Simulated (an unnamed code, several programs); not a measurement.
Rb2Pt3S4 (started from an entry of an open crystallographic database), relaxed with PBE in the unnamed code (plane waves, PAW): the symmetry is Fmmm (No. 69, orthorhombic); conventional cell a = 6.501 Å, b = 10.999 Å, c = 13.371 Å, 26.56 Å³ an atom. Rb is surrounded by 8 S at 3.68–3.78 Å and 6 Pt at 3.78–3.83 Å; Pt is surrounded by 4 S at 2.37 Å and 4 Rb at 3.83 Å; Pt is surrounded by 4 S at 2.37 Å and 4 Rb at 3.78 Å; S is surrounded by 3 Pt at 2.37 Å and 4 Rb at 3.68–3.78 Å. The cell was then scaled with its shape and fractional coordinates held, which makes it stiffer than a relaxed compression. Calculated for a static, non-magnetic cell.

```
V (Å³/atom)  E (meV/atom)
     24.963         23.69
     25.759          5.60
     26.556          0.00
     28.149         18.47
```

Question: Pass a cubic E = c₀ + c₁u + c₂u² + c₃u³, with u = V − 26.357 Å³, through these points.

Answer: c₀ = 0.33, c₁ = -3.377, c₂ = 8.694, c₃ = -0.6479 (meV and Å³).

Question: Where is the minimum, and what bulk modulus follows?

Answer: dE/du = 0 at u = +0.199, so V₀ = 26.56 Å³. B = V₀ d²E/dV² = 26.56 × (2c₂ + 6c₃u) = 26.56 × 16.615 = 441 meV/Å³, and 1 meV/Å³ is 0.16022 GPa: 71 GPa. A third-order Birch-Murnaghan fit to all five points gives 26.56 Å³ and 70 GPa.

Question: Predict the energy and the pressure at the withheld volume, 27.353 Å³.

Answer: With u = +0.996: E ≈ 4.95 meV and P = −dE/dV ≈ -1.92 GPa. The run gives 4.86 meV and, from its stress, -1.91 GPa.

Cost: 5 of the runs behind this (PBE single point; inputs of 9 atoms) took 3.5 to 4.1 s of wall time each (median 4 s), on 2 threads of Intel Xeon 6975P-C (Granite Rapids). Launch command: `dft run input.yaml --threads 2 --pin off --max-ram 3686MiB --backend cpu --events-out ev --progress --plain --runs-dir out`. The hosts were shared with other jobs. The unnamed code was a development build.
